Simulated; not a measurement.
**SiO2 (P6_422), symmetry broken, then relaxed**

The calculation used an electronic-structure code, DFT r2SCAN, scalar-relativistic, plane waves, PAW. Cutoff 500 eV, Γ-centred 6×6×4 k-points, Gaussian smearing of 0.05 eV. No spin polarisation. Energies are free energies at this smearing, counted from the undisturbed cell; pressure is positive in compression.

The undisturbed cell (relaxed at this level):

```
Si O
1.0
     5.05968    0.00000    0.00000
    -2.52984    4.38181    0.00000
     0.00000    0.00000    5.54109
Si O
3 6
Cartesian
  -1.2649 2.1909 1.8470
  1.2649 2.1909 3.6941
  2.5298 0.0000 0.0000
  0.9493 3.4693 4.6176
  2.5298 2.5568 2.7705
  3.4792 0.9125 0.9235
  1.5805 0.9125 4.6176
  0.0000 1.8250 2.7705
  -0.9493 3.4693 0.9235
```

The atoms are displaced (Å, in the unstrained cell):

| atom | ux | uy | uz |
| --- | --- | --- | --- |
| Si1 | -0.057 | 0.093 | -0.077 |
| Si2 | -0.057 | 0.093 | -0.077 |
| Si3 | -0.057 | 0.093 | -0.077 |
| O4 | -0.057 | 0.093 | -0.077 |
| O5 | -0.057 | 0.093 | -0.077 |
| O6 | -0.057 | 0.093 | -0.077 |
| O7 | -0.057 | 0.093 | -0.077 |
| O8 | -0.057 | 0.093 | -0.077 |
| O9 | 0.459 | -0.742 | 0.614 |

Cell and atoms are then relaxed.

**Question.** Does the relaxation return to the undisturbed structure?

**Answer.** No. It ends 10.3 meV/atom below it. The disturbance itself cost 4387.8 meV/atom. The final space group reads P3_121 (tolerance 0.05 Å) and the volume changes by -7.52 %.

Final structure:

```xyz
9
Lattice="4.9211 -0.0003 0.0003 -2.4608 4.2619 -0.0001 0.0003 0.0000 5.4169" Properties=species:S:1:pos:R:3 pbc="T T T"
Si   -1.3063    2.2628    1.8056
Si    1.1539    1.9987    3.6113
Si    2.6132    0.0001    5.4170
O     1.0887    3.1160    4.7773
O     2.1538    2.5003    2.4448
O     3.5497    1.1462    0.6389
O     1.6781    0.6148    4.2510
O    -0.3068    1.7605    2.9720
O    -0.7818    3.6471    1.1670
```

The relaxation, step by step (energy from the first step; small jumps at an unchanged geometry come where the plane waves are selected anew for the new cell):

```csv
step,ΔE (meV/atom),largest force component (eV/Å),pressure (GPa)
1,0.0,138.529,81.48
2,-3105.6,24.988,25.49
3,-3639.7,16.052,10.15
4,-4015.4,8.507,0.06
5,-4258.8,3.884,-1.81
6,-4366.4,1.571,-1.37
7,-4390.3,0.162,-0.63
8,-4394.7,0.188,-0.04
9,-4398.3,0.073,0.00
10,-4398.6,0.006,-0.01
11,-4398.6,0.043,-0.31
12,-4398.6,0.019,0.13
13,-4398.6,0.000,0.00
14,-4398.1,0.001,-0.01
```

Frames along the relaxation (Å, eV/Å):

```xyz
9
Lattice="5.060 0.000 0.000 -2.530 4.382 0.000 0.000 0.000 5.541" Properties=species:S:1:pos:R:3:forces:R:3 pbc="T T T" step=1
Si   -1.322    2.284    1.770 -138.529  -75.061   38.870
Si    1.208    2.284    3.617   -0.290   -0.069   -0.196
Si    2.473    0.093   -0.077    0.011   -0.886    0.796
O     0.892    3.562    4.541   -0.040    0.097    0.072
O     2.473    2.650    2.694   -0.217    0.166    0.004
O     3.422    1.005    0.847   -1.628   -1.762   -0.544
O     1.523    1.005    4.541    0.086   -0.349    0.295
O    -0.057    1.918    2.694    5.161  -10.941   14.812
O    -0.491    2.727    1.537  135.447   88.805  -54.109
9
Lattice="5.098 0.014 -0.002 -2.537 4.387 -0.005 -0.002 -0.007 5.558" Properties=species:S:1:pos:R:3:forces:R:3 pbc="T T T" step=2
Si   -1.424    2.236    1.793  -21.586  -14.692    7.859
Si    1.221    2.285    3.634   -1.610   -0.313    0.197
Si    2.490    0.094   -0.079   -0.410   -2.034    0.923
O     0.906    3.568    4.551    0.264    0.191   -0.125
O     2.469    2.647    2.701   -0.530    0.538    0.236
O     3.424    0.998    0.849   -1.027   -0.904   -0.259
O     1.538    1.004    4.556    0.380   -0.408    0.501
O    -0.043    1.896    2.736    1.340   -7.365    8.983
O    -0.347    2.847    1.466   23.180   24.988  -18.315
9
Lattice="5.213 0.145 -0.048 -2.481 4.378 -0.037 -0.053 -0.077 5.575" Properties=species:S:1:pos:R:3:forces:R:3 pbc="T T T" step=4
Si   -1.435    2.190    1.822    2.767   -2.898    2.740
Si    1.287    2.243    3.620   -1.745   -0.319   -0.362
Si    2.592    0.133   -0.063   -0.078   -2.204    1.580
O     1.001    3.538    4.535    0.012    0.180    0.358
O     2.530    2.646    2.670   -0.306    0.270    0.367
O     3.544    1.090    0.806   -0.791   -0.699   -0.113
O     1.611    0.973    4.569    0.344   -0.840    0.968
O     0.015    1.821    2.773   -1.740   -1.997    1.524
O    -0.428    3.146    1.228    1.536    8.507   -7.063
9
Lattice="5.176 0.089 -0.011 -2.511 4.356 -0.003 -0.012 -0.010 5.521" Properties=species:S:1:pos:R:3:forces:R:3 pbc="T T T" step=5
Si   -1.396    2.214    1.829    3.705   -1.452    1.377
Si    1.244    2.209    3.635   -0.529   -0.023    0.342
Si    2.609    0.074   -0.014   -0.242   -1.478    1.149
O     1.005    3.528    4.536    0.130   -0.049   -0.043
O     2.495    2.607    2.681   -0.120    0.232    0.041
O     3.548    1.068    0.829   -0.259   -0.061   -0.116
O     1.609    0.948    4.594   -0.003   -0.283    0.355
O    -0.034    1.790    2.802   -2.002   -0.770    0.108
O    -0.469    3.297    1.139   -0.679    3.884   -3.213
9
Lattice="5.080 -0.001 0.046 -2.541 4.357 0.020 0.050 0.055 5.518" Properties=species:S:1:pos:R:3:forces:R:3 pbc="T T T" step=6
Si   -1.300    2.198    1.877    1.475    0.414   -0.496
Si    1.177    2.172    3.700    0.551    0.085    0.147
Si    2.626    0.051   -0.005    0.165    0.016   -0.106
O     1.006    3.545    4.529   -0.219    0.023    0.041
O     2.418    2.505    2.696   -0.305    0.004   -0.196
O     3.583    1.050    0.821    0.085    0.011   -0.314
O     1.585    0.946    4.673    0.009    0.044   -0.005
O    -0.161    1.713    2.938   -0.190    0.148    0.010
O    -0.577    3.461    1.110   -1.571   -0.745    0.918
9
Lattice="4.995 -0.042 0.078 -2.534 4.379 -0.008 0.086 0.040 5.461" Properties=species:S:1:pos:R:3:forces:R:3 pbc="T T T" step=7
Si   -1.243    2.215    1.816    0.162   -0.093    0.082
Si    1.180    2.115    3.674   -0.159   -0.016    0.053
Si    2.608    0.036    0.043    0.137    0.126   -0.032
O     0.980    3.466    4.529    0.039   -0.055    0.094
O     2.295    2.398    2.542    0.075    0.051    0.014
O     3.653    1.065    0.726   -0.075   -0.100   -0.060
O     1.610    0.905    4.647   -0.007    0.003   -0.135
O    -0.210    1.712    2.954   -0.023    0.003    0.019
O    -0.687    3.595    1.197   -0.149    0.081   -0.036
9
Lattice="4.933 -0.012 0.015 -2.477 4.284 -0.004 0.017 0.004 5.427" Properties=species:S:1:pos:R:3:forces:R:3 pbc="T T T" step=9
Si   -1.296    2.262    1.805   -0.058   -0.040    0.015
Si    1.158    2.011    3.624    0.018    0.020    0.007
Si    2.613    0.003    0.009   -0.041   -0.007   -0.019
O     1.081    3.161    4.755   -0.007   -0.031    0.013
O     2.178    2.484    2.464   -0.025    0.001   -0.006
O     3.564    1.135    0.652   -0.006    0.020   -0.001
O     1.666    0.642    4.305    0.034   -0.007   -0.008
O    -0.291    1.758    2.965    0.012   -0.010    0.035
O    -0.782    3.650    1.172    0.073    0.055   -0.037
9
Lattice="4.923 -0.004 0.003 -2.465 4.267 -0.001 0.003 0.001 5.420" Properties=species:S:1:pos:R:3:forces:R:3 pbc="T T T" step=10
Si   -1.305    2.263    1.806    0.000   -0.001   -0.001
Si    1.154    2.000    3.614    0.003    0.003    0.000
Si    2.613    0.000    0.002   -0.003   -0.002    0.000
O     1.086    3.125    4.773    0.004    0.000    0.006
O     2.157    2.496    2.448   -0.002    0.004   -0.003
O     3.552    1.145    0.640    0.001   -0.001   -0.002
O     1.675    0.620    4.263   -0.001   -0.003   -0.006
O    -0.305    1.759    2.971    0.001   -0.002    0.005
O    -0.780    3.648    1.169   -0.002    0.002    0.002
9
Lattice="4.920 -0.002 0.000 -2.462 4.262 0.000 0.000 0.000 5.418" Properties=species:S:1:pos:R:3:forces:R:3 pbc="T T T" step=11
Si   -1.308    2.265    1.806   -0.007   -0.021    0.007
Si    1.152    1.996    3.611    0.018    0.004    0.031
Si    2.614   -0.001    0.000   -0.014   -0.004   -0.034
O     1.090    3.112    4.783   -0.034   -0.012   -0.036
O     2.151    2.500    2.443   -0.032   -0.012    0.038
O     3.549    1.148    0.637   -0.016   -0.015   -0.011
O     1.678    0.609    4.247    0.022    0.029    0.032
O    -0.310    1.761    2.973    0.029    0.004    0.017
O    -0.784    3.650    1.169    0.034    0.027   -0.043
9
Lattice="4.921 0.000 0.000 -2.461 4.262 0.000 0.000 0.000 5.417" Properties=species:S:1:pos:R:3:forces:R:3 pbc="T T T" step=13
Si   -1.306    2.263    1.806    0.000    0.000    0.000
Si    1.154    1.999    3.611    0.000    0.000    0.000
Si    2.613    0.000    0.000    0.000    0.000    0.000
O     1.089    3.116    4.777    0.000    0.000    0.000
O     2.154    2.500    2.445    0.000    0.000    0.000
O     3.550    1.146    0.639    0.000    0.000    0.000
O     1.678    0.615    4.251    0.000    0.000    0.000
O    -0.307    1.761    2.972    0.000    0.000    0.000
O    -0.782    3.647    1.167    0.000    0.000    0.000
9
Lattice="4.921 0.000 0.000 -2.461 4.262 0.000 0.000 0.000 5.417" Properties=species:S:1:pos:R:3:forces:R:3 pbc="T T T" step=14
Si   -1.306    2.263    1.806    0.000    0.000    0.000
Si    1.154    1.999    3.611    0.000    0.000    0.000
Si    2.613    0.000    0.000    0.000    0.000    0.000
O     1.089    3.116    4.777    0.000    0.000    0.000
O     2.154    2.500    2.445    0.000    0.000    0.000
O     3.550    1.146    0.639    0.000    0.000    0.000
O     1.678    0.615    4.251    0.000    0.000    0.000
O    -0.307    1.761    2.972    0.000    0.000    0.000
O    -0.782    3.647    1.167   -0.001    0.000    0.000
```

Cost: 3 runs of about 14 core-minutes in all, on AMD EPYC 7R32 (Zen 2) (shared hosts).